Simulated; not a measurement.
# MnO: band structure with r2SCAN

Crystal: MnO.

```xyz
4
Lattice="3.1546 0.0000 0.0000 0.0000 4.3971 0.0000 0.0000 0.0000 3.0966" Properties=species:S:1:pos:R:3 pbc="T T T"
Mn    1.5773    0.0000    2.2552
Mn    0.0000    2.1985    0.8414
O     0.0000    0.0000    0.7315
O     1.5773    2.1985    2.3651
```

The cell is a database's computed one.

```json
{"Program": "unnamed code", "Task": "band structure", "Functional": "r2SCAN", "Potentials or basis": "all-electron LAPW, scalar-relativistic", "Cutoff": "308 eV (chosen from the basis error)", "Basis error allowed": "0.002 eV/atom", "k mesh": "8 × 6 × 9", "Occupations": "fermi-dirac, width 0.05 eV", "Spin": "collinear spin, ferromagnetic start", "Starting moments": "[4.0, 4.0, 0.0, 0.0] μB"}
```

- Pressure: 4.2 GPa
- Largest force: 0.338 eV/Å
- Band gap along the path: none (metal or under the smearing width)
- Net moment: 9.98 μB per cell
- Absolute moment: 9.99 μB per cell
- Site moments: Mn +4.52; O +0.27 μB

Forces on the atoms (eV/Å):
```
Mn   0.000  0.000  0.338
Mn   0.000  0.000 -0.338
O    0.000  0.000  0.097
O    0.000  0.000 -0.097
```

Stress tensor (GPa, compression positive):
```
2.66 0.00 0.00
0.00 4.76 0.00
0.00 0.00 5.09
```

Levels at the corners of the path, in eV from the Fermi level:
Spin up:
| point | band 24 | band 25 | band 26 | band 27 | band 28 | band 29 | band 30 | band 31 | band 32 | band 33 |
| --- | --- | --- | --- | --- | --- | --- | --- | --- | --- | --- |
| Γ | -3.16 | -2.75 | -2.54 | -2.52 | -2.35 | -0.13 | 5.60 | 8.61 | 10.84 | 14.43 |
| X | -2.22 | -2.17 | -1.88 | -0.18 | -0.10 | 5.26 | 5.33 | 8.97 | 9.49 | 10.01 |
| S | -2.56 | -2.52 | -2.52 | -2.38 | -2.38 | 5.57 | 5.57 | 8.56 | 8.56 | 10.87 |
| Y | -2.32 | -2.12 | -2.12 | -0.20 | -0.20 | 5.31 | 5.31 | 9.41 | 9.41 | 9.87 |
| Γ | -3.16 | -2.75 | -2.54 | -2.52 | -2.35 | -0.13 | 5.60 | 8.61 | 10.84 | 14.43 |
| Z | -2.51 | -2.50 | -2.50 | -1.91 | -1.91 | 3.85 | 3.85 | 11.74 | 11.74 | 12.24 |
| U | -2.30 | -0.09 | -0.09 | -0.07 | -0.07 | 3.94 | 3.94 | 8.56 | 8.56 | 12.40 |
| R | -2.56 | -2.48 | -2.48 | -1.30 | -1.30 | 7.64 | 7.64 | 8.84 | 8.84 | 9.03 |
Spin down:
```csv
point,band 14,band 15,band 16,band 17,band 18,band 19,band 20,band 21,band 22,band 23
Γ,-4.63,-4.45,-3.53,-3.48,-3.42,-0.05,1.61,1.66,1.81,1.82
X,-6.71,-5.45,-5.05,-5.03,-4.89,2.32,2.56,2.72,2.95,3.00
S,-6.72,-4.54,-4.54,-4.51,-4.51,-0.05,-0.05,3.17,3.17,3.39
Y,-6.74,-5.30,-5.30,-4.79,-4.79,2.38,2.38,2.91,2.91,3.02
Γ,-4.63,-4.45,-3.53,-3.48,-3.42,-0.05,1.61,1.66,1.81,1.82
Z,-6.12,-4.24,-4.24,-4.08,-4.08,0.78,0.78,2.82,2.82,2.85
U,-7.62,-5.05,-5.05,-4.96,-4.96,3.03,3.03,3.15,3.15,3.23
R,-5.95,-5.93,-5.93,-5.40,-5.40,2.29,2.29,2.33,2.33,3.36
```

It took 50 s on 4 threads of Arm Neoverse V1 (shared host), peak memory 1 GiB.

Caveat: the magnetic or orbital state may not be the lowest; semilocal functionals often make such compounds metallic where correlation or magnetic order opens a gap, which also shifts bond lengths; only a ferromagnetic start was run, and an antiferromagnetic order may lie lower in energy.
